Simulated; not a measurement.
Electron–phonon coupling and T_c of TaC (computed with an electronic-structure code)

Space group Fm-3m (No. 225), 2 atoms in the cell of the first input below: a = 3.165 Å, b = 3.165 Å, c = 3.165 Å, α = 60.00°, β = 60.00°, γ = 60.00°.

The structure is a measured one, not always of the ambient phase, relaxed without spin–orbit coupling to zero pressure (pressure 0.0 GPa with this functional, without spin–orbit coupling). Functional: PBE.

Input:

```yaml
crystal:
  lattice:
    - [0.0, 2.2378321104, 2.2378321104]
    - [2.2378321104, 0.0, 2.2378321104]
    - [2.2378321104, 2.2378321104, 0.0]
  atoms:
    - { symbol: Ta, position: [0.0, 0.0, 0.0] }
    - { symbol: C, position: [0.5, 0.5, 0.5] }
basis:
  ecutwfc: 420
  ecutrho_ratio: 4
kpoints:
  mp_grid: { grid: [14, 14, 14] }
hamiltonian:
  xc: pbe
scf:
  occupations: { method: methfessel_paxton, width: 0.2 }
output: {}
phonons:
  supercell: [2, 2, 2]
  qpath:
    path:
      - [[0.0, 0.0, 0.0], [0.5, 0.0, 0.5], [0.625, 0.25, 0.625]]
      - [[0.375, 0.375, 0.75], [0.0, 0.0, 0.0], [0.5, 0.5, 0.5], [0.5, 0.25, 0.75], [0.5, 0.0, 0.5]]
    npoints: 6
  electrical_resistivity: { mesh: [28, 28, 28], temperatures: [50, 100, 200, 300, 500] }
  superconductivity: { mesh: [28, 28, 28], eliashberg_equations: false }
```

```bash
dft run input.yaml --threads 8 --pin off --max-ram 15360MiB --backend cpu --events-out ev --progress --plain --runs-dir out
```

Time: 3 min on 8 threads of Intel(R) Xeon(R) Processor @ 2.50GHz (Skylake/Cascade Lake) (shared host), peak memory 2 GiB.

On the finest mesh λ = 0.8414, ω_log = 20.150 meV, N(E_F) = 0.317 states per eV, spin and cell. λ by mesh: 28×28×28 0.841, 14×14×14 0.847, 7×7×7 0.827.

What T_c does McMillan's formula in the Allen–Dynes form give for μ* = 0.10?

T_c = (ω_log/1.2) exp[−1.04(1+λ)/(λ − μ*(1+0.62λ))] = (233.83 K/1.2) × exp(−1.9151/0.6892) = 12.10 K (the run, unrounded: 12.11 K). By mesh, finest first, the same formula gives 12.11, 12.23, 11.65 K.

```
  μ*  McMillan (K)  Allen–Dynes with strong-coupling factors (K)
0.08         13.62                                         14.52
0.10         12.11                                         12.83
0.12         10.65                                         11.22
0.13          9.94                                         10.45
0.14          9.25                                          9.71
0.16          7.92                                          8.28
0.20          5.51                                          5.72
```

Caveats: no spin-orbit coupling, which matters for these elements; small supercell, couplings not converged in it; with so small a supercell and a typed μ*, T_c can miss a measured one by a factor of two or more.

With λ = 0.8414, TaC comes out as a phonon-mediated superconductor of intermediate coupling, in keeping with its known superconductivity. The density of states at the Fermi level is modest, so the coupling probably owes more to strong electron–phonon matrix elements than to a large supply of carriers. This fits the bonding: TaC has one valence electron more per formula unit than the group 4 carbides, which places the Fermi level above the pseudogap, in Ta d states mixed with C p. Their energies respond strongly to changes in the Ta–C and Ta–Ta distances.

The low ω_log suggests a large weight of acoustic modes, dominated by the heavy Ta atoms, although a mode-resolved spectral function would be needed to separate their share from that of the carbon vibrations. The choice of μ* matters far more than the mesh: going from 0.10 to 0.16 lowers the McMillan T_c from 12.11 to 7.92 K, while the strong-coupling factors raise it only slightly throughout. The results therefore support sizeable conventional pairing better than any particular T_c.
